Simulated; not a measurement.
# YCu: course of a relaxation

All numbers below come from DFT PBE, scalar-relativistic, plane waves, PAW. (420 eV cutoff, 12×12×12 k-mesh, Gaussian smearing of 0.10 eV, no spin polarisation)

What was changed in YAu: Au → Cu on all its sites, cell and atoms relaxed.

Input:

```yaml
crystal:
  lattice:
    - [3.5737766519, 0.0, 0.0]
    - [0.0, 3.5737766519, 0.0]
    - [0.0, 0.0, 3.5737766519]
  atoms:
    - { symbol: "Y", position: [0.5, 0.5, 0.5] }
    - { symbol: Cu, position: [0.0, 0.0, 0.0] }
basis:
  ecutwfc: 420
kpoints:
  mp_grid: { grid: [12, 12, 12] }
hamiltonian:
  xc: pbe
scf:
  occupations: { method: gaussian, width: 0.1 }
output:
  forces: true
  stress: true
  eigenvalues: true
relax:
  adjacent_minimum: "off"
  f_tol: 0.01
  max_steps: 60
  cell: { stress_tol: 0.1 }
```

F is the free energy. Steps run on the plane waves of an earlier cell, but the last one, and at times one on the way, on a freshly chosen basis, so a repeated geometry can differ a little in energy.

Steps:

```
step F − F(1) (eV) largest force component (eV/Å) V (Å³/atom) P (GPa)
   1         0.0000                           0.000       22.822    -4.73
   2        -0.0473                           0.000       20.492     2.15
   3        -0.0549                           0.000       21.169    -0.25
   4        -0.0550                           0.000       21.096    -0.01
   5        -0.0544                           0.000       21.096     0.00
```

Relaxed structure:

```yaml
crystal:
  lattice:
    - [3.48130, 0.00000, 0.00000]
    - [0.00000, 3.48130, 0.00000]
    - [0.00000, 0.00000, 3.48130]
  atoms:
    - { symbol: Y, position: [0.50000, 0.50000, 0.50000] }
    - { symbol: Cu, position: [0.00000, 0.00000, 0.00000] }
```

It takes space group Pm-3m (No. 221, cubic). The conventional cell has a = 3.481 Å, b = 3.481 Å, c = 3.481 Å, α = 90.00°, β = 90.00°, γ = 90.00°. Around Y (site symmetry m-3m) lie 8 Cu at 3.01 Å. Cu (site symmetry m-3m) has 8 Y at 3.01 Å as nearest neighbours.

The run converged. The run took roughly 9 core-seconds.